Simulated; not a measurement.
The system is Sb2Ru.

```
CELL_PARAMETERS angstrom
5.95140 0.00000 0.00000
0.00000 6.67430 0.00000
0.00000 0.00000 3.17900
ATOMIC_POSITIONS crystal
Sb 0.31880 0.85900 0.50000
Sb 0.68120 0.14100 0.50000
Sb 0.81880 0.64100 0.00000
Sb 0.18120 0.35900 0.00000
Ru 0.50000 0.50000 0.50000
Ru 0.00000 0.00000 0.00000
```

```yaml
Program: an electronic-structure code
Task: relaxation of cell and atoms
Functional: r2SCAN
Potentials_or_basis: built-in PAW
Cutoff: "500 eV (not typed: the program's choice for these potentials)"
k_mesh: 5 × 4 × 8
Occupations: fermi-dirac, width 0.05 eV
Spin: no spin polarisation
```

At the start: volume 21.05 Å³/atom.

Problem. Where does the relaxation end?

Solution. It ends after 5 steps and the volume is 21.50 Å³/atom (+2.1 %); space group Pnnm (No. 58, to 0.05 Å).

The path:
```csv
step,energy change (eV),largest force (eV/Å),volume (Å³)
1,0.0000,0.0574,126.27
2,-0.0226,0.0541,129.27
3,-0.0234,0.0116,129.02
4,-0.0235,0.0018,128.98
5,-0.0241,0.0019,128.98
```

Final structure:
```
Sb Ru
1.0
     5.97831    0.00000    0.00000
     0.00000    6.71426    0.00000
     0.00000    0.00000    3.21337
Sb Ru
4 2
Direct
  0.31751 0.85880 0.50000
  0.68249 0.14120 0.50000
  0.81751 0.64120 0.00000
  0.18249 0.35880 0.00000
  0.50000 0.50000 0.50000
  0.00000 0.00000 0.00000
```

Caveat: the plane-wave basis is chosen anew once the cell has moved, so the energies of steps on either side of that aren't comparable; the PAW data sets come from PBE, with cores solved anew for the run's functional, which leaves a small shift of forces and pressure.

The r2SCAN cell relaxation behind this (6 atoms in its input) took 2.8 min on 2 threads of Arm Neoverse V1, with a peak memory of 0.81 GiB. The command was `dft run input.yaml --threads 2 --pin off --max-ram 5632MiB --backend cpu --events-out ev --progress --plain --runs-dir out`. The host was shared, and the program was a development build.
